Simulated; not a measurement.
# Choice of functional: K

```
K
1.0
     0.00000    3.39187    3.39187
     3.39187    0.00000    3.39187
     3.39187    3.39187    0.00000
K
1
Direct
  0.00000 0.00000 0.00000
```

Conventional cell: a = 6.784 Å, b = 6.784 Å, c = 6.784 Å, α = 90.00°, β = 90.00°, γ = 90.00°.

The cell is the one relaxed in the Materials Project (mp-10157), not relaxed further here; entries there can be hypothetical.

One fixed cell is solved with several functionals by full-potential LAPW, scalar-relativistically. A positive pressure means that the functional wants a larger cell.

Numerical set-up: a Γ-centred 11×11×11 k mesh, Fermi–Dirac smearing of 0.05 eV, basis error target 1 meV/atom, no spin polarisation.

```
setting  P (GPa)  lowest level at Γ above −25 eV, from the valence-band top or, without a gap, the Fermi level (eV)
 r²SCAN    -0.05                                                                                             -16.33
    LDA    -0.59                                                                                             -15.57
 PBEsol    -0.29                                                                                             -15.56
    PBE    -0.17                                                                                             -15.64
```

Cost: 4 timed runs behind this took 2.6 to 3.3 s of wall time each, on one thread of Intel Xeon Platinum 8488C (Sapphire Rapids), where recorded. Some hosts were shared, and the program was a development build.
